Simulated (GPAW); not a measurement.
Runs of GPAW 26.7.0 on Si2Mo. The structure is tetragonal, space group I4/mmm (No. 139). Conventional cell: a = 3.200 Å, b = 3.200 Å, c = 7.861 Å, α = 90.00°, β = 90.00°, γ = 90.00°. Mo (site symmetry 4/mmm) is surrounded by 10 Si at 2.62 Å. Around Si (site symmetry 4mm) lie 5 Si at 2.61 to 2.63 Å and 5 Mo at 2.62 Å. 

```csv
task,level,potentials or basis,U,cell,k mesh,cutoff (eV),smearing,ranks,maxiter,optimizer,fmax,max steps,other keys,mesh quality,gap on the mesh (eV),pressure (GPa),largest force (eV/Å)
relaxation of cell and atoms,WC,"PAW data sets generated in the run's folder for this functional, pw",-,relaxed to 1 GPa,7 × 7 × 7,600,fermi-dirac 0.05 eV,-,150,BFGS,0.01 eV/Å,100,-,coarse,none,1.0,-
single point,PBE,"GPAW PAW data sets (gpaw-data 1.2.1), pw",-,as given,6 × 6 × 6,600,fermi-dirac 0.05 eV,-,80,-,-,-,"several, not listed",coarse,none,2.7,0.25
single point,LDA+U,"the program's PAW data sets (release 1.2.1) made for this functional, pw",Mo d U = 7 eV,as given,9 × 9 × 9,500,fermi-dirac 0.05 eV,-,120,-,-,-,-,not flagged,0.69,(a),1.08
dielectric tensor,LDA+U,"the program's PAW data sets (release 1.2.1) made for this functional, pw",Mo d U = 7 eV,as given,9 × 9 × 9,500,fermi-dirac 0.001 eV,-,150,-,-,-,-,not flagged,0.69,-,-
relaxation of cell and atoms,PBE+D4,"GPAW PAW data sets (gpaw-data 1.2.1), pw",-,relaxed,7 × 7 × 7,600,fermi-dirac 0.05 eV,-,150,FIRE,0.05 eV/Å,100,-,coarse,none,0.0,0.03
band structure,PBE+U,"GPAW PAW data sets (gpaw-data 1.2.1), pw",Mo d U = 1 eV,as given,7 × 7 × 7,600,fermi-dirac 0.05 eV,-,150,-,-,-,-,coarse,-,2.7,0.34
```

Alike in all rows: no spin polarisation.

Q: Estimate the missing entries.

A: (a) -3.8.

Caveats: some runs use coarse meshes; the U is typed as a test and isn't derived for this compound (some runs); the real-space grid changes only in steps as the cell moves (some runs); the cutoff is short for stress and forces, so pressures can be off by a GPa or more (some runs); an odd mesh through Γ misses points on the zone boundary, where band edges often lie (some runs); the gap is small at this level, which inflates the dielectric constant (some runs); the long-wavelength limit can be off by several per cent where d states take part (some runs); response on these states lacks terms of the Hamiltonian (some runs).

A k mesh can miss the band edges, and the runs leave out spin-orbit coupling on Mo.

A gap of «none» marks a metal or a gap under the smearing width.

Timing: 6 timed runs behind this (inputs of 3 atoms) needed 21 s to 13 min of wall time each (median 84 s), on one thread of various AMD EPYC, Arm Neoverse and Intel Xeon processors. Of these: PBE single point, 21 s; LDA+U single point, 28 s; PBE+U band structure, 64 s; WC cell relaxation, 1.7 min; PBE+D4 cell relaxation, 3.4 min. This isn't a like-for-like benchmark. The hosts were shared with other jobs, which can slow a run.
